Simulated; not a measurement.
A plane-wave DFT run (scalar-relativistic PAW potentials unless the input names others): input and command.

```yaml
crystal:
  lattice:
    - [2.50875422, 0.0014369821, 0.0]
    - [1.2531178371, 2.1733719166, 0.0]
    - [0.0, 0.0, 26.0]
  atoms:
    - { symbol: B, position: [0.4999824925, 0.4999824925, 0.5] }
    - { symbol: "N", position: [0.8333175175, 0.8333175175, 0.5] }
  periodic: [true, true, false]
basis:
  ecutwfc: 420
kpoints:
  mp_grid: { grid: [10, 10, 1] }
hamiltonian:
  xc: pbe
  dispersion: d3bj
  hubbard: { sites: [{ species: "N", l: p, u_eff: 20.0 }] }
scf:
  occupations: { method: gaussian, width: 0.02 }
  max_iter: 50
output:
  forces: true
  eigenvalues: true
  stress: true
efield:
  axis: 3
  amplitude: 0.1
```

```bash
dft run input.yaml --threads 1 --pin off --max-ram 3072MiB --backend cpu --events-out ev --progress --plain --runs-dir out
```

Abridged log:
```
Warning: 4 symmetry operations that the atoms keep within the bar at which the run's group was sought (crystal.symmetry.tolerance 1.0e-5, or twice it) were not taken beside the 2 unitary ones that the detection took (of a slab, those that keep its plane). ...
B: projections on atomic orbitals take those of the free atom [He] 2s2 2p1, of charge +0.00 (hamiltonian.pseudopotentials.projection_atoms); the dataset's partial waves leave at most 3.0e-9 of an orbital's norm unspanned inside its sphere
N: projections on atomic orbitals take those of the free atom [He] 2s2 2p3, of charge +0.00 (hamiltonian.pseudopotentials.projection_atoms); the dataset's partial waves leave at most 9.3e-9 of an orbital's norm unspanned inside its sphere
Pseudopotentials: kind: paw
Pseudopotential: B, paw, valence charge 3, recommended cutoff 420 eV (normal)
Pseudopotential: N, paw, valence charge 5, recommended cutoff 420 eV (normal)
Functional definition: PBE
Crystal: 2 atoms, lattice volume = 141.717 Å³
Basis set: ecut = 420 eV, 2781 PW (Γ), exchange–correlation on 36×36×360 points (8 copies of the dense FFT grid, shifted against one another)
Bands: 8, of which v1, the nominal top of the filled ones, is band 4 counted from 1 (3 counted from 0)
Symmetry: 2 space group operations
k-points: 31 of 100 (time reversal used)
Initial density: superposition of atomic densities (neutral atoms: chi_scale 0, normalization atom, screened)
Initial wavefunctions: pseudopotential atomic-orbital guess
Functional: x = pbe(κ = 0.804, μ = 0.21951497), c = pbe(β = 0.06672455)
SCF iter   1: F=—  HF=-529.441963 eV  |F-HF|=—  |Δ(HF+E_count)|=         —  Δρ=5.96e-2  dr2=5.20e0  ethr=3.10e-3  p=0.008 e·Å  V_vac-E_F(+/−)=8.70/7.54 eV  ⟨swp⟩=10.1  Hψ=2959  notcnv=0
efield: sawtooth ramp at fractional position 0.7885 (placed from the atoms, in the widest stretch of the axis that holds none; the zero of the levels goes with the place), width 0.4231; the density the first Hamiltonian is built on has a dipole p = 0.008 e·Å; `efield.dipole_correction` is off, so that where the cell repeats along the axis the dipole's images put a field D = 1.04e-2 V/Å through it; the planar-averaged density in the ramp window peaks in size at 1.5e-7 e/Å³
SCF iter   2: F=—  HF=-530.013311 eV  |F-HF|=—  |Δ(HF+E_count)|=   5.71e-1  Δρ=1.76e-2  dr2=2.49e-1  ethr=3.10e-3  p=0.005 e·Å  V_vac-E_F(+/−)=6.32/5.07 eV  ⟨swp⟩=4.3  Hψ=981  notcnv=0
SCF iter   3: F=—  HF=-530.808489 eV  |F-HF|=—  |Δ(HF+E_count)|=   7.95e-1  Δρ=1.16e-2  dr2=1.86e-1  ethr=3.10e-3  p=0.007 e·Å  V_vac-E_F(+/−)=5.93/4.72 eV  ⟨swp⟩=2.3  Hψ=707  notcnv=0
SCF iter   4: F=—  HF=-530.944108 eV  |F-HF|=—  |Δ(HF+E_count)|=   1.36e-1  Δρ=1.84e-3  dr2=3.18e-3  ethr=2.32e-3  p=0.005 e·Å  V_vac-E_F(+/−)=5.67/4.39 eV  ⟨swp⟩=2.7  Hψ=724  notcnv=0
SCF iter   5: F=—  HF=-530.947420 eV  |F-HF|=—  |Δ(HF+E_count)|=   3.31e-3  Δρ=4.91e-4  dr2=1.54e-4  ethr=3.97e-5  p=0.006 e·Å  V_vac-E_F(+/−)=5.69/4.47 eV  ⟨swp⟩=4.4  Hψ=747  notcnv=0  defer=2
SCF iter   6: F=—  HF=-530.947977 eV  |F-HF|=—  |Δ(HF+E_count)|=   5.57e-4  Δρ=2.72e-4  dr2=4.15e-4  ethr=1.93e-6  p=0.002 e·Å  V_vac-E_F(+/−)=5.71/4.36 eV  ⟨swp⟩=4.1  Hψ=830  notcnv=0  defer=2
SCF iter   7: F=—  HF=-530.947849 eV  |F-HF|=—  |Δ(HF+E_count)|=   1.28e-4  Δρ=8.16e-5  dr2=6.13e-6  ethr=1.93e-6  p=0.005 e·Å  V_vac-E_F(+/−)=5.66/4.41 eV  ⟨swp⟩=3.5  Hψ=569  notcnv=0
SCF iter   8: F=—  HF=-530.947848 eV  |F-HF|=—  |Δ(HF+E_count)|=   1.11e-6  Δρ=1.45e-5  dr2=1.91e-7  ethr=7.67e-8  p=0.005 e·Å  V_vac-E_F(+/−)=5.66/4.40 eV  ⟨swp⟩=2.9  Hψ=466  notcnv=0
SCF iter   9: F=-530.947848 eV  HF=-530.947848 eV  |F-HF|=4.99e-9  |Δ(HF+E_count)|=   1.49e-9  Δρ=3.24e-6  dr2=9.54e-9  ethr=1.25e-9  p=0.005 e·Å  V_vac-E_F(+/−)=5.66/4.40 eV  ⟨swp⟩=9.8  Hψ=2583  notcnv=0
SCF 1 converged in 9 iterations: F = -530.947848 eV  dr2 = 9.54e-9
SCF converged after 9 iterations
Free energy (F): -530.947848 eV
Harris-Foulkes:  -530.947848 eV  (|F-HF|=4.99e-9)
Internal energy: -530.947848 eV  (E = F + TS)
E sigma→0 (E₀):  -530.947848 eV
Fermi energy:    -5.067657 eV
Dipole field:    D = 0.006604 V/Å  (p = 0.005172 e·Å, saw-weighted)
Work function:   not extracted (applied field tilts the vacuum); planar V_es + V_field profile in the machine report
Levels:          The Fermi level and band energies are counted from a zero that moves with the ramp; work functions are not
  E_disp       = -0.154118  (pairwise vdW)
--- Forces (eV/Å), atoms counted from 1 ---
  atom   1  B      0.00016561     0.00009574     0.07666827
  atom   2  N     -0.00016294    -0.00009420    -0.07667672
--- 2D stress c σ (N/m, compression-positive) ---
       -3.082109       0.000640       0.000000
        0.000640      -3.082846       0.000000
        0.000000       0.000000       0.000000
  P = ½ c Tr σ = -3.0825 N/m
Occupation matrices written to <dir>
```

Question: What is wrong with this input?

Answer: The fault is an enormous or negative U (hamiltonian.hubbard: not typed → {"sites": [{"species": "N", "l": "p", "u_eff": 20.0}]}, the first being the value of the sound run). Setting it back cures it. The run converged all the same, with an energy at zero smearing 5.8 eV/atom above the reference's (the Hamiltonian itself differs), largest force 0.077 eV/Å, gap on the mesh 7.98 eV, so convergence alone doesn't show that an input is right. A reference run from the same start on usual settings converged with largest force 0.024 eV/Å, gap on the mesh 4.84 eV.

Timing: of two timed runs behind this (inputs of 2 atoms), the shorter took 8.2 s of wall time and the longer 9.1 s, on one thread (processor not recorded). Of these: PBE+D3(BJ) single point, 9.1 s. The program was a development build.
